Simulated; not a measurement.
# YS (Fm-3m): equation of state

How stiff is YS in PBEsol, and what volume does it want? The cell is scaled to several volumes.

All numbers are computed with an electronic-structure code; they aren't measurements. Logs are shortened: lines on timing, memory, paths and dates and some standing lists are left out, and cuts for length are marked.

## (1) The crystal as given

The structure is cubic, space group Fm-3m (No. 225). Conventional cell: a = 5.487 Å, b = 5.487 Å, c = 5.487 Å, α = 90.00°, β = 90.00°, γ = 90.00°. Around Y (site symmetry m-3m) lie 6 S at 2.74 Å. S (site symmetry m-3m) has 6 Y at 2.74 Å as nearest neighbours.

## (2) Single point, PBEsol, 19.41 Å³/atom (volume scaled by 0.94)

File input.yaml:

```yaml
crystal:
  lattice:
    - [0.0, 2.6876414272, 2.6876414272]
    - [2.6876414272, 0.0, 2.6876414272]
    - [2.6876414272, 2.6876414272, 0.0]
  atoms:
    - { symbol: "Y", position: [0.5, 0.5, 0.5] }
    - { symbol: S, position: [0.0, 0.0, 0.0] }
hamiltonian:
  xc: pbesol
  pseudopotentials: { kind: paw }
kpoints:
  mp_grid: { grid: [8, 8, 8] }
scf:
  occupations: { method: fermi_dirac, width: 0.05 }
output:
  forces: true
  stress: true
  eigenvalues: true
```

Potentials or basis: built-in PAW.

Run with:

```
$ dft run input.yaml --threads 2 --pin off --max-ram 5632MiB --backend cpu --events-out ev --progress --plain --runs-dir out
```

Output:

```text
Warning: RAYON_NUM_THREADS=2 ignored (pool sized by the plan → 2); use --threads N
Engine: dft, aarch64-unknown-linux-gnu
Pseudopotentials: kind: paw
Pseudopotential: Y, paw, valence charge 11, recommended cutoff 420 eV (normal), Y.paw
Pseudopotential: S, paw, valence charge 6, recommended cutoff 420 eV (normal), S.paw
Functional definition: PBEsol
  exchange = pbesol_x
  correlation = pbesol_c
Crystal: 2 atoms, lattice volume = 38.828 Å³
Basis set: ecut = 420 eV, 749 PW (Γ), exchange–correlation on 54×54×54 points (8 copies of the dense FFT grid, shifted against one another)
Bands: 13, of which v1, the nominal top of the filled ones, is band 9 counted from 1 (8 counted from 0)
Symmetry: 48 space group operations
Space group: Fm-3m (ITA 225), of the structure as read, at distance tolerance 3.4e-5 Å
k-points: 29 of 512
Non-local potential: Y, projectors of the file, l = 0: 3, l = 1: 2, l = 2: 2, l = 3: 1
Non-local potential: S, projectors of the file, l = 0: 2, l = 1: 2, l = 2: 2
PAW form: soft (Blöchl's): semilocal exchange-correlation on the pseudo side does not see the compensation charge
PAW frozen core: Y, regenerated for the run's functional, and the local potential with it (the file was generated under x = pbe(κ = 0.804, μ = 0.2195149727645171), c = pbe(β = 0.06672455060314922))
PAW frozen core: S, regenerated for the run's functional, and the local potential with it (the file was generated under x = pbe(κ = 0.804, μ = 0.2195149727645171), c = pbe(β = 0.06672455060314922))
PAW one-centre angular grid: Y, 590 points (default); XC on 64 Gauss nodes
PAW one-centre angular grid: S, 110 points (default); XC on 64 Gauss nodes
Initial density: superposition of atomic densities (neutral atoms: chi_scale 0, normalization atom), corrected by the library's trained network
Initial wavefunctions: pseudopotential atomic-orbital guess
Functional: x = pbesol(κ = 0.804, μ = 0.12345679012345678), c = pbesol(β = 0.046)
SCF iter   1: F=—  HF=-4684.227020 eV  |F-HF|=—  |Δ(HF+E_count)|=         —  Δρ=3.58e-3  dr2=6.50e-3  ethr=1.77e-3  ⟨swp⟩=5.7  Hψ=2127  notcnv=0
preconditioner: auto → Kerker (q_TF=auto, 2.377 Å⁻¹)  [metal: Δε(μ)=0.100 eV  Ē_g=9.577 eV  σ=0.050 eV  W_gap=0.38  n_scr=14 (ndim 8)  ℏωp=17.9 eV  f_vac=0.000  D(μ)=1.14/eV (n_scr^D=8)]
SCF iter   2: F=—  HF=-4684.224119 eV  |F-HF|=—  |Δ(HF+E_count)|=   2.90e-3  Δρ=2.15e-3  dr2=2.47e-3  ethr=3.83e-5  ⟨swp⟩=1.9  Hψ=728  notcnv=0
SCF iter   3: F=—  HF=-4684.223558 eV  |F-HF|=—  |Δ(HF+E_count)|=   5.61e-4  Δρ=6.11e-4  dr2=1.73e-4  ethr=1.45e-5  ⟨swp⟩=2.0  Hψ=509  notcnv=0
SCF iter   4: F=—  HF=-4684.223525 eV  |F-HF|=—  |Δ(HF+E_count)|=   3.30e-5  Δρ=2.83e-4  dr2=5.36e-5  ethr=1.02e-6  ⟨swp⟩=2.0  Hψ=509  notcnv=0
SCF iter   5: F=—  HF=-4684.223508 eV  |F-HF|=—  |Δ(HF+E_count)|=   1.67e-5  Δρ=1.55e-4  dr2=1.62e-5  ethr=3.15e-7  ⟨swp⟩=1.0  Hψ=375  notcnv=0
SCF iter   6: F=—  HF=-4684.223503 eV  |F-HF|=—  |Δ(HF+E_count)|=   4.40e-6  Δρ=5.25e-5  dr2=1.79e-6  ethr=9.53e-8  ⟨swp⟩=2.2  Hψ=455  notcnv=0
SCF iter   7: F=-4684.223503 eV  HF=-4684.223503 eV  |F-HF|=1.76e-8  |Δ(HF+E_count)|=   5.53e-7  Δρ=6.08e-6  dr2=2.38e-8  ethr=5.88e-10  ⟨swp⟩=3.3  Hψ=1466  notcnv=0
SCF 1 converged in 7 iterations: F = -4684.223503 eV  dr2 = 2.38e-8
SCF converged after 7 iterations
Free energy (F): -4684.223503 eV
Harris-Foulkes:  -4684.223503 eV  (|F-HF|=1.76e-8)
Internal energy: -4684.214221 eV  (E = F + TS)
E sigma→0 (E₀):  -4684.218862 eV
Entropy (-TS):   -0.009282 eV (-4.641 meV/atom)
Fermi energy:    13.127629 eV
--- Per-component energies (eV) ---
  E_band       = -62.709338
  E_kinetic    = 419.505965
  E_local      = -583.086508  (includes V_loc(G=0)·N_el)
  E_nonlocal   = 79.814415
  E_hartree    = 185.913774
  E_xc         = -271.882826
  E_vxc        = -290.976434  (∫ρ·V_xc dr)
  E_paw        = -3357.865596  (= ΣΔE_a)
  E_vpaw       = -59.795302  (= ΣTr[D̂ρ^β])
  E_aug_tail   = 0.000004  (compensation charges beyond the density's cutoff)
  E_ewald      = -1156.824170
  E_core_change = 0.210722  (= ΣΔE_core)
  E_smearing   = -0.009282  (= −TS)
  E_closure    = 0.000000  (closes the sum)
  Σ components = -4684.223503   (vs F -4684.223503, Δ=0.00e0)
--- Forces (eV/Å), atoms counted from 1 ---
  atom   1  Y      0.00000000    -0.00000000    -0.00000000
  atom   2  S     -0.00000000     0.00000000    -0.00000000
  max |Σ_I F_I| component: 3.68e-29 eV/Å
--- Stress (GPa, compression-positive) ---
        5.466532       0.000000       0.000000
       -0.000000       5.466532      -0.000000
        0.000000       0.000000       5.466532
  P = ⅓ Tr σ = 5.4665 GPa (54.665 kbar)
--- Band table (eV; the first three rows and the last of 29) ---
  k-point 0: bands = ["-29.8636", "-9.8344", "-9.8344", "-9.8344", "-2.1166", "9.8029", "9.8029", "9.8029", "12.8994", "12.8994", "12.8994", "13.8086", "13.8086"]
  k-point 1: bands = ["-29.8576", "-9.9276", "-9.8404", "-9.8404", "-1.9079", "8.9349", "9.3191", "9.3191", "13.0954", "13.2330", "13.2330", "14.5930", "14.5930"]
  k-point 2: bands = ["-29.8430", "-10.1403", "-9.8548", "-9.8548", "-1.3867", "7.4550", "8.5203", "8.5203", "13.4817", "14.0918", "14.0918", "16.3625", "16.3625"]
  k-point 28: bands = ["-29.8093", "-10.1238", "-10.1238", "-10.0421", "-1.1005", "7.5711", "7.9090", "7.9090", "14.0477", "14.0477", "16.1863", "16.9403", "17.3456"]
```

Wall time 0.78 s (2 threads of Arm Neoverse V1, shared host); peak memory 0.29 GiB.

What came out:

| Quantity | Value |
| --- | --- |
| Free energy | -4684.2235 eV |
| Pressure | 5.5 GPa |
| Band gap on the k mesh | none (metal or under the smearing width) |

Caveat: the PAW data sets come from PBE, with cores solved anew for the run's functional, which leaves a small shift of forces and pressure.

## (3) Single point, PBEsol, 19.83 Å³/atom (volume scaled by 0.96)

Changes to input.yaml since step 2:

```diff
@@ -2,5 +2,5 @@
   lattice:
-    - [0.0, 2.6876414272, 2.6876414272]
-    - [2.6876414272, 0.0, 2.6876414272]
-    - [2.6876414272, 2.6876414272, 0.0]
+    - [0.0, 2.7065691031, 2.7065691031]
+    - [2.7065691031, 0.0, 2.7065691031]
+    - [2.7065691031, 2.7065691031, 0.0]
   atoms:
```

Potentials or basis: built-in PAW.

Run with:

```
$ dft run input.yaml --threads 2 --pin off --max-ram 5632MiB --backend cpu --events-out ev --progress --plain --runs-dir out
```

It took 0.8 s on 2 threads of Arm Neoverse V1, shared host; peak memory 0.29 GiB.

Results (log left out):

- Free energy: -4684.2450 eV
- Pressure: 2.9 GPa
- Band gap on the k mesh: none (metal or under the smearing width)

Caveat: the PAW data sets come from PBE, with cores solved anew for the run's functional, which leaves a small shift of forces and pressure.

## (4) Single point, PBEsol, 20.24 Å³/atom (volume scaled by 0.98)

Changes to input.yaml since step 3:

```diff
@@ -2,5 +2,5 @@
   lattice:
-    - [0.0, 2.7065691031, 2.7065691031]
-    - [2.7065691031, 0.0, 2.7065691031]
-    - [2.7065691031, 2.7065691031, 0.0]
+    - [0.0, 2.7252356868, 2.7252356868]
+    - [2.7252356868, 0.0, 2.7252356868]
+    - [2.7252356868, 2.7252356868, 0.0]
   atoms:
```

Run with:

```
$ dft run input.yaml --threads 2 --pin off --max-ram 5632MiB --backend cpu --events-out ev --progress --plain --runs-dir out
```

It took 0.78 s on 2 threads of Arm Neoverse V1, shared host; peak memory 0.29 GiB.

The run converged. Its results:

* Free energy: -4684.2540 eV
* Pressure: 0.6 GPa
* Band gap on the k mesh: none (metal or under the smearing width)

Caveat: the PAW data sets come from PBE, with cores solved anew for the run's functional, which leaves a small shift of forces and pressure.

## (5) Single point, PBEsol, 20.65 Å³/atom

Changes to input.yaml since step 4:

```diff
@@ -2,5 +2,5 @@
   lattice:
-    - [0.0, 2.7252356868, 2.7252356868]
-    - [2.7252356868, 0.0, 2.7252356868]
-    - [2.7252356868, 2.7252356868, 0.0]
+    - [0.0, 2.74365, 2.74365]
+    - [2.74365, 0.0, 2.74365]
+    - [2.74365, 2.74365, 0.0]
   atoms:
```

Run with:

```
$ dft run input.yaml --threads 2 --pin off --max-ram 5632MiB --backend cpu --events-out ev --progress --plain --runs-dir out
```

Wall time 0.8 s (2 threads of Arm Neoverse V1, shared host); peak memory 0.29 GiB.

Results (log left out):

```
Free energy            : -4684.2519 eV
Pressure               : -1.4 GPa
Band gap on the k mesh : none (metal or under the smearing width)
```

Caveat: the PAW data sets come from PBE, with cores solved anew for the run's functional, which leaves a small shift of forces and pressure.

## (6) Single point, PBEsol, 21.07 Å³/atom (volume scaled by 1.02)

Changes to input.yaml since step 5:

```diff
@@ -2,5 +2,5 @@
   lattice:
-    - [0.0, 2.74365, 2.74365]
-    - [2.74365, 0.0, 2.74365]
-    - [2.74365, 2.74365, 0.0]
+    - [0.0, 2.7618203971, 2.7618203971]
+    - [2.7618203971, 0.0, 2.7618203971]
+    - [2.7618203971, 2.7618203971, 0.0]
   atoms:
```

Potentials or basis: built-in PAW.

Run with:

```
$ dft run input.yaml --threads 2 --pin off --max-ram 5632MiB --backend cpu --events-out ev --progress --plain --runs-dir out
```

Wall time 0.85 s (2 threads of Arm Neoverse V1, shared host); peak memory 0.29 GiB.

It converged, with:

* Free energy: -4684.2397 eV
* Pressure: -3.3 GPa
* Band gap on the k mesh: none (metal or under the smearing width)

Caveat: the PAW data sets come from PBE, with cores solved anew for the run's functional, which leaves a small shift of forces and pressure.

## (7) Single point, PBEsol, 21.48 Å³/atom (volume scaled by 1.04)

Changes to input.yaml since step 6:

```diff
@@ -2,5 +2,5 @@
   lattice:
-    - [0.0, 2.7618203971, 2.7618203971]
-    - [2.7618203971, 0.0, 2.7618203971]
-    - [2.7618203971, 2.7618203971, 0.0]
+    - [0.0, 2.7797547983, 2.7797547983]
+    - [2.7797547983, 0.0, 2.7797547983]
+    - [2.7797547983, 2.7797547983, 0.0]
   atoms:
```

Run with:

```
$ dft run input.yaml --threads 2 --pin off --max-ram 5632MiB --backend cpu --events-out ev --progress --plain --runs-dir out
```

Run time: 0.79 s. Hardware: 2 threads of Arm Neoverse V1, shared host; peak memory 0.29 GiB.

It converged, with:

```yaml
Free_energy: -4684.2186 eV
Pressure: -4.9 GPa
Band_gap_on_the_k_mesh: none (metal or under the smearing width)
```

Caveat: the PAW data sets come from PBE, with cores solved anew for the run's functional, which leaves a small shift of forces and pressure.

## (8) Single point, PBEsol, 21.89 Å³/atom (volume scaled by 1.06)

Changes to input.yaml since step 7:

```diff
@@ -2,5 +2,5 @@
   lattice:
-    - [0.0, 2.7797547983, 2.7797547983]
-    - [2.7797547983, 0.0, 2.7797547983]
-    - [2.7797547983, 2.7797547983, 0.0]
+    - [0.0, 2.7974607202, 2.7974607202]
+    - [2.7974607202, 0.0, 2.7974607202]
+    - [2.7974607202, 2.7974607202, 0.0]
   atoms:
@@ -19 +19,5 @@
   eigenvalues: true
+  write_density: true
+  write_potential: true
+  elf: true
+  volumetric_format: npy
```

Run with:

```
$ dft run input.yaml --threads 2 --pin off --max-ram 5632MiB --backend cpu --events-out ev --progress --plain --runs-dir out
```

Wall time 1 s (2 threads of Arm Neoverse V1, shared host); peak memory 0.3 GiB.

The run converged. Its results:

- Free energy: -4684.1894 eV
- Pressure: -6.4 GPa
- Band gap on the k mesh: none (metal or under the smearing width)

Caveat: the PAW data sets come from PBE, with cores solved anew for the run's functional, which leaves a small shift of forces and pressure.

## (9) Equation of state, PBEsol

Potentials or basis: built-in PAW.

No new run: the results of the series are fitted here.

Results:

```yaml
Equilibrium_volume: 20.36 Å³/atom
Bulk_modulus: 103 GPa
Pressure_derivative_of_the_bulk_modulus: 4.4
```

Energy against volume, from the lowest point:
```csv
volume (Å³/atom),energy (meV/atom)
19.414,15.26
19.827,4.52
20.240,0.00
20.653,1.07
21.066,7.15
21.479,17.72
21.892,32.33
```
